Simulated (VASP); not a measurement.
# Mg3Sb2 (P-3m1) in VASP: settings compared

Aim: see how the results for Mg3Sb2 move with the level of theory and the settings. Levels: BEEF-vdW, vdW-DF, PBE, RPBE, revPBE. Tasks: relaxation of cell and atoms, single point.

All numbers are computed with VASP 6.6.1; they aren't measurements. Logs are shortened: lines on timing, memory, paths and dates and some standing lists are left out, and cuts for length are marked.

**1. The structure**

The structure is trigonal, space group P-3m1 (No. 164). The conventional cell has a = 4.582 Å, b = 4.582 Å, c = 7.244 Å, α = 90.00°, β = 90.00°, γ = 120.00°. Sb (site symmetry 3m) has 7 Mg at 2.82 to 3.15 Å as nearest neighbours. Mg (site symmetry -3m) has 6 Sb at 3.15 Å as nearest neighbours. Around Mg (site symmetry 3m) lie 4 Sb at 2.82 to 2.86 Å.

**2. Relaxation of cell and atoms, BEEF-vdW**

The input, INCAR:

```
SYSTEM = Mg3Sb2
PREC = Accurate
ENCUT = 600
EDIFF = 1E-6
ISMEAR = -1
SIGMA = 0.05
LREAL = .False.
LASPH = .True.
NELM = 80
ALGO = Normal
ISIF = 3
LWAVE = .False.
LCHARG = .False.
GGA = BF
LUSE_VDW = .True.
ZAB_VDW = -1.8867
IBRION = 2
NSW = 60
EDIFFG = -0.01
```

The input, KPOINTS:

```
regular mesh
0
Gamma
  7 7 4
  0 0 0
```

The input, POSCAR:

```
Mg3Sb2
1.0
    4.5820000000      0.0000000000      0.0000000000
   -2.2910000000      3.9681284001      0.0000000000
    0.0000000000      0.0000000000      7.2440000000
Sb Mg
2 3
Direct
    0.6666666667      0.3333333333      0.7650000000
    0.3333333333      0.6666666667      0.2350000000
    0.0000000000      0.0000000000      0.0000000000
    0.6666666667      0.3333333333      0.3700000000
    0.3333333333      0.6666666667      0.6300000000
```

Potentials or basis: VASP PAW PBE potentials, release 64 (Sb, Mg).

The run is started by

```bash
cat potpaw_PBE.64/Sb/POTCAR potpaw_PBE.64/Mg/POTCAR > POTCAR
mpirun -np 1 vasp_std > vasp.out
```

OUTCAR:

```text
SYSTEM = Mg3Sb2
   PREC = Accurate
   ENCUT = 600
   EDIFF = 1E-6
   ISMEAR = -1
   LREAL = .False.
   LASPH = .True.
   NELM = 80
   ISIF = 3
   GGA = BF
   IBRION = 2
   NSW = 60
   EDIFFG = -0.01

 ion  position               nearest neighbor table
   1  0.667  0.333  0.765-   5 2.82   5 2.82   5 2.82   4 2.86   3 3.15   3 3.15   3 3.15
   2  0.333  0.667  0.235-   4 2.82   4 2.82   4 2.82   5 2.86   3 3.15   3 3.15   3 3.15
   3  0.000  0.000  0.000-   1 3.15   2 3.15   2 3.15   1 3.15   1 3.15   2 3.15
   4  0.667  0.333  0.370-   2 2.82   2 2.82   2 2.82   1 2.86   5 3.25   5 3.25   5 3.25
   5  0.333  0.667  0.630-   1 2.82   1 2.82   1 2.82   2 2.86   4 3.25   4 3.25   4 3.25

  LATTYP: Found a hexagonal cell.
 ALAT       =     4.5820000000
 C/A-ratio  =     1.5809690092

  Lattice vectors:

 A1 = (   4.5820000000,   0.0000000000,   0.0000000000)
 A2 = (  -2.2910000000,   3.9681284001,   0.0000000000)
 A3 = (   0.0000000000,   0.0000000000,   7.2440000000)

Analysis of symmetry for initial positions (statically):
=====================================================================
 Subroutine PRICEL returns:
 Original cell was already a primitive cell.

 Routine SETGRP: Setting up the symmetry group for a
 hexagonal supercell.

 Subroutine GETGRP returns: Found 12 space group operations
 (whereof 12 operations were pure point group operations)
 out of a pool of 24 trial point group operations.

The static configuration has the point symmetry D_3d.

Analysis of symmetry for dynamics (positions and initial velocities):
=====================================================================
 Subroutine PRICEL returns:
 Original cell was already a primitive cell.

 Routine SETGRP: Setting up the symmetry group for a
 hexagonal supercell.

 Subroutine GETGRP returns: Found 12 space group operations
 (whereof 12 operations were pure point group operations)
 out of a pool of 24 trial point group operations.

The dynamic configuration has the point symmetry D_3d.

 Subroutine INISYM returns: Found 12 space group operations
 (whereof 12 operations are pure point group operations),
 and found     1 'primitive' translations

----------------------------------------------------------------------------------------

                                     Primitive cell

  volume of cell :     131.7101

  direct lattice vectors                    reciprocal lattice vectors
     4.582000000  0.000000000  0.000000000     0.218245308  0.126003987  0.000000000
    -2.291000000  3.968128400  0.000000000     0.000000000  0.252007974  0.000000000
[... 125 lines left out ...]
 non-spin polarized calculation
  energy-cutoff  :      600.00
  volume of cell :      131.71
 maximum number of plane-waves:      4408
 NGX is ok and might be reduce to    40
   NGX = 19   NGY = 19   NGZ = 29

--------------------------------------- Ionic step        1  -------------------------------------------

 number of electron      16.0000000 magnetization

 Free energy of the ion-electron system (eV)
  ---------------------------------------------------
  ext. energy  EPLUGINS =         0.00000000
  ---------------------------------------------------
  free energy    TOTEN  =        -6.32739362 eV

  energy without entropy =       -6.32703924  energy(sigma->0) =       -6.32721643

------------------------ aborting loop because EDIFF is reached ----------------------------------------

  FORCE on cell =-STRESS in cart. coord.  units (eV):
  Direction    XX          YY          ZZ          XY          YZ          ZX
  --------------------------------------------------------------------------------------
  -------------------------------------------------------------------------------------
  Total        0.9791641      0.9791641      1.6345001      0.0000000      0.0000000     -0.0000000
  in kB       11.9109613     11.9109613     19.8827427      0.0000000      0.0000000     -0.0000000
  external PRESSURE =      14.5682218 kB  Pullay stress =       0.0000000 kB
[... 106 lines left out ...]
  energy  without entropy=       -6.3632219894  energy(sigma->0) =       -6.36352370

Total vdW correction in eV:      4.9284210

[... ionic steps 4 to 7 ...]

--------------------------------------- Ionic step        8  -------------------------------------------

 number of electron      16.0000000 magnetization

------------------------ aborting loop because EDIFF is reached ----------------------------------------
[... 77 lines left out ...]
--------------------------------------- Ionic step       10  -------------------------------------------

 number of electron      16.0000000 magnetization

 Free energy of the ion-electron system (eV)
  ---------------------------------------------------
  ext. energy  EPLUGINS =         0.00000000
  ---------------------------------------------------
  free energy    TOTEN  =        -6.37393786 eV

  energy without entropy =       -6.37311183  energy(sigma->0) =       -6.37352485

 E-fermi :   4.1999     XC(G=0):  -8.7457

 val. band max:        4.1229918069   @ k =   0.0000   0.0000   0.0000
 cond. band min:       4.3676504647   @ k =   0.0000   0.4286   0.2500
 fundamental gap:      0.2446586577
 Fermi energy:         4.1999474917

 k-point     1 :       0.0000    0.0000    0.0000
  band No.  band energies     occupation
      1      -6.0029      2.00000
      2      -4.8313      2.00000
      3      -0.6314      2.00000
      4       3.0941      2.00000
      5       3.0941      2.00000
      6       3.7670      1.99965
      7       3.7670      1.99965
      8       4.1230      1.64667
      9       5.1656      0.00000
     10       5.4075      0.00000
     11       7.2182      0.00000
     12       7.2182      0.00000
[... 331 lines left out ...]
 k-point    24 :       0.4286   -0.0000    0.5000
  band No.  band energies     occupation
      1      -4.8398      2.00000
      2      -4.7793      2.00000
      3      -0.5014      2.00000
      4      -0.1626      2.00000
      5       2.4063      2.00000
      6       2.4187      2.00000
      7       2.6009      2.00000
      8       2.6606      2.00000
      9       4.5889      0.00084
     10       5.6600      0.00000
     11       6.0032      0.00000
     12       6.5995      0.00000

 [... further k-points ...]

------------------------ aborting loop because EDIFF is reached ----------------------------------------

  FORCE on cell =-STRESS in cart. coord.  units (eV):
  Direction    XX          YY          ZZ          XY          YZ          ZX
  --------------------------------------------------------------------------------------
  -------------------------------------------------------------------------------------
  Total        0.0136337      0.0136337      0.0225454     -0.0000000     -0.0000000     -0.0000000
  in kB        0.1622895      0.1622895      0.2683708     -0.0000000     -0.0000000     -0.0000000
  external PRESSURE =       0.1976499 kB  Pullay stress =       0.0000000 kB
[... 24 lines left out ...]
  energy  without entropy=       -6.3731118331  energy(sigma->0) =       -6.37352485

Total vdW correction in eV:      4.9003462

 reached required accuracy - stopping structural energy minimisation
```

CONTCAR:

```text
Mg3Sb2
   1.00000000000000
     4.6108655726295060   -0.0000000000000000   -0.0000000000000000
    -2.3054327863147530    3.9931267192911930   -0.0000000000000000
     0.0000000000000000    0.0000000000000000    7.3103518107935246
  Sb              Mg
     2     3
Direct
     0.6666666667000030    0.3333333332999970    0.7740781507579712
     0.3333333332999970    0.6666666667000030    0.2259218492420287
     0.0000000000000000    0.0000000000000000    0.0000000000000000
     0.6666666667000030    0.3333333332999970    0.3689512686024495
     0.3333333332999970    0.6666666667000030    0.6310487313975504

  0.00000000E+00  0.00000000E+00  0.00000000E+00
  0.00000000E+00  0.00000000E+00  0.00000000E+00
  0.00000000E+00  0.00000000E+00  0.00000000E+00
  0.00000000E+00  0.00000000E+00  0.00000000E+00
  0.00000000E+00  0.00000000E+00  0.00000000E+00
```

Run time: 16 min. Hardware: 1 thread of Intel Xeon Platinum 8375C at 2.90GHz (Ice Lake), shared host; peak memory 0.79 GiB.

Results:

```
Free energy                            : -6.3739 eV
Relaxed volume                         : 26.92 Å³/atom
Relaxed cell                           : a = 4.611 Å, b = 4.611 Å, c = 7.310 Å, α = 90.00°, β = 90.00°, γ = 120.00°
Space group after relaxing (to 0.05 Å) : P-3m1 (No. 164)
Energy gained by relaxing              : 9.3 meV/atom
Ionic steps                            : 10
Pressure after relaxing                : 0.0 GPa
Largest force after relaxing           : 0.008 eV/Å
Band gap on the k mesh                 : 0.24 eV, indirect (least direct gap 1.04 eV)
```

Forces on the atoms (eV/Å):
```
Sb   0.000  0.000 -0.001
Sb   0.000  0.000  0.001
Mg   0.000  0.000  0.000
Mg   0.000  0.000  0.008
Mg   0.000  0.000 -0.008
```

The path:
| step | energy change (eV) | largest force (eV/Å) | pressure (GPa) | volume (Å³) |
| --- | --- | --- | --- | --- |
| 1 | 0.0000 | 0.5116 | 1.46 | 131.71 |
| 2 | -0.0363 | 0.2142 | -0.26 | 136.33 |
| 3 | -0.0364 | 0.1991 | -0.35 | 136.59 |
| 4 | -0.0418 | 0.1389 | -0.19 | 135.83 |
| 5 | -0.0454 | 0.0411 | 0.07 | 134.64 |
| 6 | -0.0454 | 0.0334 | 0.09 | 134.55 |
| 7 | -0.0464 | 0.0187 | -0.01 | 134.74 |
| 8 | -0.0465 | 0.0127 | -0.05 | 134.82 |
| 9 | -0.0465 | 0.0133 | -0.05 | 134.81 |
| 10 | -0.0465 | 0.0075 | 0.02 | 134.60 |

Final structure:
```
Sb Mg
1.0
     4.61087    0.00000    0.00000
    -2.30543    3.99313    0.00000
     0.00000    0.00000    7.31035
Sb Mg
2 3
Direct
  0.66667 0.33333 0.77408
  0.33333 0.66667 0.22592
  0.00000 0.00000 0.00000
  0.66667 0.33333 0.36895
  0.33333 0.66667 0.63105
```

Caveat: the PAW data sets were made with another functional, which shifts forces and pressure a little; spin-orbit coupling is left out, which moves the levels of the heavy elements; an odd mesh through Γ misses points on the zone boundary, where band edges often lie.

**3. Relaxation of cell and atoms, vdW-DF**

The input, INCAR:

```
SYSTEM = Mg3Sb2
AGGAC = 0.0
ALGO = Fast
EDIFF = 1E-6
EDIFFG = -0.01
ENCUT = 600
GGA = RE
IBRION = 2
ISIF = 3
ISMEAR = -1
LASPH = .True.
LCHARG = .False.
LREAL = .False.
LUSE_VDW = .True.
LWAVE = .False.
NELM = 60
NSW = 40
PREC = Accurate
SIGMA = 0.05
```

The input, KPOINTS:

```
k-points
0
Gamma
  7 7 4
  0 0 0
```

POSCAR is that of step 2.

Potentials or basis: VASP PAW PBE potentials, release 64 (Sb, Mg).

The run is started by

```bash
cat potpaw_PBE.64/Sb/POTCAR potpaw_PBE.64/Mg/POTCAR > POTCAR
mpirun -np 1 vasp_std > vasp.out
```

Run time: 17 min. Hardware: 1 thread of Intel Xeon Platinum 8375C at 2.90GHz (Ice Lake), shared host; peak memory 0.78 GiB.

The run converged. Its results:

| Property | Result |
| --- | --- |
| Free energy | -4.5030 eV |
| Relaxed volume | 27.50 Å³/atom |
| Relaxed cell | a = 4.636 Å, b = 4.636 Å, c = 7.385 Å, α = 90.00°, β = 90.00°, γ = 120.00° |
| Space group after relaxing (to 0.05 Å) | P-3m1 (No. 164) |
| Energy gained by relaxing | 12.9 meV/atom |
| Ionic steps | 10 |
| Pressure after relaxing | 0.0 GPa |
| Band gap on the k mesh | 0.30 eV, indirect (least direct gap 1.04 eV) |

The path:
| step | energy change (eV) | largest force (eV/Å) | pressure (GPa) | volume (Å³) |
| --- | --- | --- | --- | --- |
| 1 | 0.0000 | 0.4732 | 2.29 | 131.71 |
| 2 | -0.0596 | 0.1276 | -0.28 | 139.00 |
| 3 | -0.0598 | 0.1424 | -0.17 | 138.64 |
| 4 | -0.0622 | 0.1000 | -0.09 | 138.22 |
| 5 | -0.0636 | 0.0412 | 0.03 | 137.62 |
| 6 | -0.0636 | 0.0355 | 0.05 | 137.57 |
| 7 | -0.0642 | 0.0119 | -0.01 | 137.65 |
| 8 | -0.0643 | 0.0042 | -0.04 | 137.71 |
| 9 | -0.0643 | 0.0048 | -0.05 | 137.72 |
| 10 | -0.0643 | 0.0015 | 0.02 | 137.49 |

Final structure:
```
CELL_PARAMETERS angstrom
4.63644 0.00000 0.00000
-2.31822 4.01527 0.00000
0.00000 0.00000 7.38545
ATOMIC_POSITIONS crystal
Sb 0.66667 0.33333 0.77153
Sb 0.33333 0.66667 0.22847
Mg 0.00000 0.00000 0.00000
Mg 0.66667 0.33333 0.36840
Mg 0.33333 0.66667 0.63160
```

Levels at points of the mesh, in eV from the valence-band top:
```
           k point  band 6  band 7  band 8  band 9  band 10  band 11
(0.00, 0.00, 0.00)   -0.31   -0.31    0.00    1.04     1.38     3.21
(0.00, 0.00, 0.50)   -0.69   -0.59   -0.59    1.87     1.99     2.88
```

Caveat: the PAW data sets were made with another functional, which shifts forces and pressure a little; spin-orbit coupling is left out, which moves the levels of the heavy elements; an odd mesh through Γ misses points on the zone boundary, where band edges often lie.

(Continued in part 2 of 3.)
